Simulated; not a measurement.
Runs of the program on Li2O. It takes space group Fm-3m (No. 225, cubic). The conventional cell has a = 4.654 Å, b = 4.654 Å, c = 4.654 Å, α = 90.00°, β = 90.00°, γ = 90.00°. Around O (site symmetry m-3m) lie 8 Li at 2.02 Å. Around Li (site symmetry -43m) lie 4 O at 2.02 Å. The cell comes from a database or a generator and needn't be the stable form of this composition.

```tsv
task	level	k mesh	atoms under strain	gap on the mesh (eV)	pressure (GPa)
Born charges and dielectric tensor	PBE	10 × 10 × 10	-	4.95	-
elastic constants	PBEsol	7 × 7 × 7	clamped	4.95	-3.6
phonons	PBEsol	7 × 7 × 7	-	4.95	-
elastic constants	PBE	7 × 7 × 7	relaxed	5.11	(a)
```

Alike in all rows: potentials or basis built-in PAW; no spin polarisation; cell as given; cutoff (eV) 420; smearing fixed.

Question: Estimate the missing entries.

Answer: (a) -1.4.

Caveats: odd divisions of the mesh miss points on the zone boundary, where band edges often lie, so the gap on the mesh can be too wide (some runs); the PAW data sets come from PBE, with cores solved anew for the run's functional, which leaves a small shift of forces and pressure (some runs); the cell is more than 3 GPa from zero pressure, which shifts response properties (some runs).

A k mesh can miss the band edges.

Run times: 4 timed runs behind this needed 1.5 to 3.2 s of wall time each, on 2 threads of Intel Xeon Platinum 8488C (Sapphire Rapids). Of these: PBEsol elastic-constant run (3 atoms), 1.5 s; PBEsol phonon run, 2.1 s; PBE elastic-constant run (3 atoms), 3.2 s. The times give a sense of scale, and aren't a controlled comparison. The hosts were shared, and the program was a development build.
